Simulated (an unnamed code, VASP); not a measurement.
BN: VASP beside the unnamed code

```xyz
2
Lattice="1.2511 0.7223 3.3729 -1.2511 0.7223 3.3729 0.0000 -1.4447 3.3729" Properties=species:S:1:pos:R:3 pbc="T T T"
N     0.0000    0.0000    6.7517
B     0.0000    0.0000    0.0033
```

The cell is a database's computed one.

Alike in both runs: task relaxation of cell and atoms; functional revPBE; k mesh 12 × 12 × 12; occupations fermi-dirac, width 0.05 eV; no spin polarisation.

```csv
,VASP,unnamed code
version,VASP 6.6.1,unnamed code
potentials or method,"VASP PAW PBE potentials, release 64 (N, B)",unnamed-code PAW
plane-wave cutoff (eV),600,420
valence electrons in the cell,8,8
```

```tsv
	VASP	unnamed code	unnamed code less VASP
gap on the k mesh at the Fermi level, each at its own relaxed structure (eV)	4.59	4.34	-0.251
relaxed volume (Å³/atom)	11.03	14.07	+3.042
relaxed cell length with the largest relative difference (Å)	4.263	5.316	+1.0527
energy change over the relaxation (meV/atom)	-23	-33	-10.1
```

One of these differences is far larger than is usual between the two programs; its cause wasn't traced.

Caveats: the volume moved by over 15 %; the PAW data sets were made with another functional, which shifts forces and pressure a little (VASP); the plane-wave basis is chosen anew once the cell has moved, so the energies of steps on either side of that aren't comparable (unnamed code); the pressure holds a Pulay correction of +0.3 GPa for the finite cutoff (unnamed code); the PAW data sets come from PBE, with cores solved anew for the run's functional, which leaves a small shift of forces and pressure (unnamed code). A k mesh can miss the band edges. Expect the measured gap to be larger: semilocal functionals such as revPBE lack the derivative discontinuity.

Time and hardware:

- unnamed code: 298 s of wall time on 2 threads of an AMD EPYC (Zen 3), started by `dft run input.yaml --threads 2 --pin off --max-ram 5632MiB --backend cpu --events-out ev --progress --plain --runs-dir out`.

Each run was timed once on a shared host, so it is rough. The unnamed code's time covers its whole relaxation, of 40 steps. The unnamed code was a development build.
